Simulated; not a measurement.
NMR crystallography of KAs4ClO6: given against relaxed positions

Start: a structure deposited in the COD, taken as it stands.

Space group P6/mmm (No. 191); a = 5.2520, c = 8.8800 Å, γ = 120.00°.

| site | Wyckoff | site symmetry | x | y | z |
| --- | --- | --- | --- | --- | --- |
| K | 1b | 6/mmm | 0.0000 | 0.0000 | 0.5000 |
| As | 4h | 3m. | 0.3333 | 0.6667 | 0.2053 |
| Cl | 1a | 6/mmm | 0.0000 | 0.0000 | 0.0000 |
| O | 6i | 2mm | 0.5000 | 0.0000 | 0.3136 |

One atom of each set is listed.

The numbers come from a DFT calculation (PBE, plane waves and PAW, scalar-relativistic, 420 eV cutoff, Γ-centred 5×5×3 k-points, Fermi–Dirac smearing 0.02 eV).

The largest force at the start is 1.3 eV/Å. Relaxing the ions at fixed cell moves them by 0.023 Å at most (atom 4, As) and 0.018 Å rms.

```tsv
site	moved (Å)	first shell before	first shell after	V_zz before (10²¹ V/m²)	η before
K	0.000	12 O at 3.10 Å	12 O at 3.10 Å	1.05	0.00
As	0.023	3 O at 1.80 Å	3 O at 1.82 Å	-23.8	0.00
Cl	0.000	12 As at 3.54 Å	12 As at 3.53 Å	-0.078	0.00
O	0.017	2 As at 1.80 Å, angle 115°	2 As at 1.82 Å, angle 113°	10.00	0.76
```

Task: What are V_zz and η after the relaxation?

Result: 

```tsv
site	V_zz after	η after	change of V_zz
K	1.12	0.00	+0.07
As	-23.5	0.00	+0.36
Cl	-0.65	0.00	-0.57
O	9.49	0.98	-0.51
```

The largest change of V_zz is on Cl, from -0.078 to -0.65. The whole tensor moves most on O, by 1.10 along its most changed direction. In per cent, |V_zz| changes by +7 on K, -2 on As, -5 on O (all sites that start above 0.5). Where |V_zz| stays above 0.1, η moves most on O, from 0.76 to 0.98.

Before: At this cell the principal stresses reach 5 GPa in size with PBE, which can matter for small gradients.

Of two timed runs behind this (inputs of 12 atoms), the shorter took 15 s of wall time and the longer 37 s, on one thread of Arm Neoverse V1. Launch command: `dft run input.yaml --threads 1 --pin off --max-ram 2560MiB --backend cpu --events-out ev --progress --plain --runs-dir out`. The hosts were shared, so the times are rough. The program was a development build.
